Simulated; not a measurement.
# ZrSe2: levels at named points

The task, for ZrSe2: read the levels at named points of the zone under several functionals.

Program: an electronic-structure code. Level of theory: DFT PBE+D3(BJ), scalar-relativistic, plane waves, PAW. These are calculated values, not measurements.

That is the level of the relaxation; later steps name their own.

## Step 1: The starting structure

Symmetry: P-3m1, No. 164, trigonal system. The conventional cell has a = 3.793 Å, b = 3.793 Å, c = 6.208 Å, α = 90.00°, β = 90.00°, γ = 120.00°. Zr (site symmetry -3m) is surrounded by 6 Se at 2.64 Å. Around Se (site symmetry 3m) lie 3 Zr at 2.64 Å.

As a file:

```
CELL_PARAMETERS angstrom
3.79320 0.00000 0.00000
-1.89660 3.28500 0.00000
0.00000 0.00000 6.20770
ATOMIC_POSITIONS crystal
Zr 0.00000 0.00000 0.00000
Se 0.66667 0.33333 0.76209
Se 0.33333 0.66667 0.23791
```

(A quick probe on a coarse mesh, which set the mesh and smearing, is not shown.)

## Step 3: Rough relaxation on the coarse mesh

File input.yaml:

```yaml
crystal:
  lattice:
    - [3.79319513, 0.0, 0.0]
    - [-1.89659756, 3.28500334, 0.0]
    - [0.0, 0.0, 6.20769686]
  atoms:
    - { symbol: Zr, position: [0.0, 0.0, 0.0] }
    - { symbol: Se, position: [0.66666667, 0.33333333, 0.76209003] }
    - { symbol: Se, position: [0.33333333, 0.66666667, 0.23790997] }
basis:
  ecutwfc: 420
kpoints:
  mp_grid: { grid: [6, 6, 4] }
hamiltonian:
  xc: pbe
  dispersion: d3bj
scf:
  occupations: { method: gaussian, width: 0.1 }
output:
  forces: true
  stress: true
  eigenvalues: true
relax:
  adjacent_minimum: "off"
  f_tol: 0.05
  max_steps: 80
  cell: { stress_tol: 0.5 }
```

Run with:

```
$ dft run input.yaml --threads 2 --pin off --max-ram 5120MiB --backend cpu --events-out ev --progress --plain --runs-dir out
```

The session goes on with these runs: relaxing cell and atoms; the run at PBE+D3(BJ), 250 eV and coarse mesh; levels with LDA; levels with PBE0; levels with Hartree-Fock.

Q: Predict the outcome of this session. Wanted: relaxed cell; volume; gap, LDA; gap, PBE0; gap, Hartree-Fock.

**Answer**, as computed:

| quantity | value |
| --- | --- |
| relaxed cell | a = 3.735 Å, b = 3.735 Å, c = 6.032 Å, α = 90.00°, β = 90.00°, γ = 120.00° |
| space group (0.01 Å) | P-3m1 (No. 164) |
| volume | 24.30 Å³/atom |
| gap, LDA | 0.00 eV |
| gap, PBE0 | 1.25 eV, indirect |
| gap, Hartree-Fock | 6.08 eV, indirect |

What this shows: The cell shrank by 5.8 % in volume on relaxing. The gap runs from 0.00 eV (LDA) to 6.08 eV (Hartree-Fock). Hartree-Fock took about 12 times the CPU time of LDA, on unlike meshes where the table says so. Hartree-Fock has no screening, so it overshoots gaps by far. The cheap run is there to show what low settings cost; its numbers aren't properties. Measured gap of ZrSe2: 1.2 eV (indirect; quoted in “Stress-Tuned Optical Transitions in Layered 1T-MX2 (M= Hf, Zr, Sn; X= S, Se) Crystals”, 2022, arxiv:2210.12074). This calculation gives 1.25 eV (+0.05 eV). That is PBE0, the nearest rung, at the geometry relaxed with PBE+D3(BJ), without temperature or excitons. In some runs cutoff or mesh lie under the advised values, so their numbers carry a basis error.

**Sources of the measured values.**

“Stress-Tuned Optical Transitions in Layered 1T-MX2 (M= Hf, Zr, Sn; X= S, Se) Crystals”, 2022, arxiv:2210.12074 quotes, for a bulk crystal of ZrSe2: band gap 1.2 eV (indirect).

Run times: 7 timed runs behind this (inputs of 3 atoms) took 0.88 s to 2.3 min of wall time each (median 12 s), on 2 threads of Arm Neoverse V2. Of these: PBE+D3(BJ) single point, 1.3 s; PBE+D3(BJ) cell relaxation (2 runs), 5.7 to 39 s each. This isn't a like-for-like benchmark. The hosts were shared with other jobs. The program was a development build.
